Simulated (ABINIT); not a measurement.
Set up this calculation in ABINIT 10.8.3 (patched build), as the native input.

* Task: single point
* Functional: PBEsol
* Potentials or basis: JTH PAW PBE v2.0
* Cutoff: 517 eV
* k mesh: 10 × 10 × 6
* Occupations: fermi-dirac, width 0.05 eV
* Spin: no spin polarisation
* Fine-grid cutoff: 1034.03 eV

The system is NbRu.

```
CELL_PARAMETERS angstrom
2.32893 -1.63712 0.00000
2.32893 1.63712 0.00000
-0.01449 0.00000 4.23709
ATOMIC_POSITIONS crystal
Ru 0.50000 0.50000 0.50000
Nb 0.00000 0.00000 0.00000
```

The cell comes from a database or a generator and needn't be the stable form of this composition.

The input as run:

run.abi

```
# Pseudopotentials
pp_dirpath "./"
pseudos "Ru.GGA_PBE-JTH.xml, Nb.GGA_PBE-JTH.xml"

# Structure
acell 2.8467715676 2.8467715676 4.2371117851 Angstrom
rprim
     0.8180962879    -0.5750812670     0.0000000000
     0.8180962879     0.5750812670     0.0000000000
    -0.0034189726     0.0000000000     0.9999941553
ntypat 2
znucl 44 41
natom 2
typat 1 2
xred
     0.5000000000     0.5000000000     0.5000000000
     0.0000000000     0.0000000000     0.0000000000
chkprim 0
chksymtnons 0
tolsym 1.0e-6

# Plane-wave basis
ecut 19.0
pawecutdg 38.0
pawxcdev 0

# k points
kptopt 1
ngkpt 10 10 6
nshiftk 1
shiftk 0.0 0.0 0.0

# Exchange and correlation
ixc -116133

# Bands and occupations
nband 19
occopt 3
tsmear 0.05 eV

# SCF cycle
nstep 100
tolvrs 1.0e-9

# Output
iomode 3
prtwf 0
prtden 0
prteig 0
prtebands 0
```

Potentials or basis: JTH PAW PBE v2.0.

Command:

```sh
$ abinit run.abi > log 2>&1
```

Results of the run:

```
Pressure                                              : -10.1 GPa
Band gap on the k mesh                                : none (metal or under the smearing width)
Valence electrons inside the program's atomic spheres : Ru 13.67; Nb 10.16
```

Caveat: the PAW data sets were made with another functional, which shifts forces and pressure a little.

Wall time 84 s on 1 thread of Arm Neoverse V2 (shared host), peak memory 0.17 GiB.
